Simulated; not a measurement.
Suppose Ti₃C₂ takes space group P4mm (No. 99), with Ti on 2c and 1b; C on 1b and 1a.

Method: DFT PBE, scalar-relativistic, plane waves, PAW. Cutoff 420 eV, Γ-centred mesh, Gaussian smearing, no spin polarisation.

The zero of energy is the elements' standard structures at the same level; no fitted shifts are applied.

**Question.** Predict the relaxed structure.

**Answer.**

Space group P4mm (No. 99). a = 4.102 Å, b = 4.102 Å, c = 4.261 Å, α = 90.00°, β = 90.00°, γ = 90.00°
```tsv
atom	site	symmetry	x	y	z
Ti	2c	2mm.	0.5000	0.0000	0.9622
Ti	1b	4mm	0.5000	0.5000	0.3979
C	1b	4mm	0.5000	0.5000	0.8791
C	1a	4mm	0.0000	0.0000	0.1078
```

Around Ti on a site of symmetry 2mm lie 4 C at 2.08–2.14 Å and 6 Ti at 2.77–2.90 Å; Ti on a site of symmetry 4mm has 1 C at 2.05 Å, 1 C at 2.21 Å and 4 Ti at 2.77 Å; around C on its first site lie 5 Ti at 2.05–2.08 Å and 1 Ti at 2.21 Å; C on its second site has 4 Ti at 2.14 Å. Another local minimum with the same sites may exist.

**Question.** Where does its energy lie, and is it a metal?

**Answer.** The energy over the elements is −0.02 eV/atom and the gap on the 10×10×10 mesh of the 5-atom cell is 0 eV (a metal). The formation energy is too near zero to say whether this cell lies below the elements.

The last run used Gaussian smearing of 0.10 eV. The k mesh leaves some 4 meV/atom of noise in the energy of each metallic cell. The cell is a metal run without spin; a magnetic state may lie lower. The reference form of C is held partly by dispersion forces, which this level lacks. Symmetry constrained the relaxation, so the result can be a saddle point. Another cell of Ti3C2 relaxed alike, in P6_3/mmc (a Materials Project cell), lies 0.69 eV/atom lower, so this cell isn't the stable form at this level.

Wall times, where recorded: PBE single point (2 runs, 5 atoms), 2.1 to 10 s each; PBE cell relaxation (4 runs, 5 to 10 atoms), 21 s to 7.6 min each. They ran on one thread of AMD EPYC 9R45 (Zen 5). Launch command: `dft run input.yaml --threads 1 --pin off --max-ram 2560MiB --backend cpu --events-out ev --progress --plain --runs-dir out`. This isn't a like-for-like benchmark. The hosts were shared with other jobs. The program was a development build.
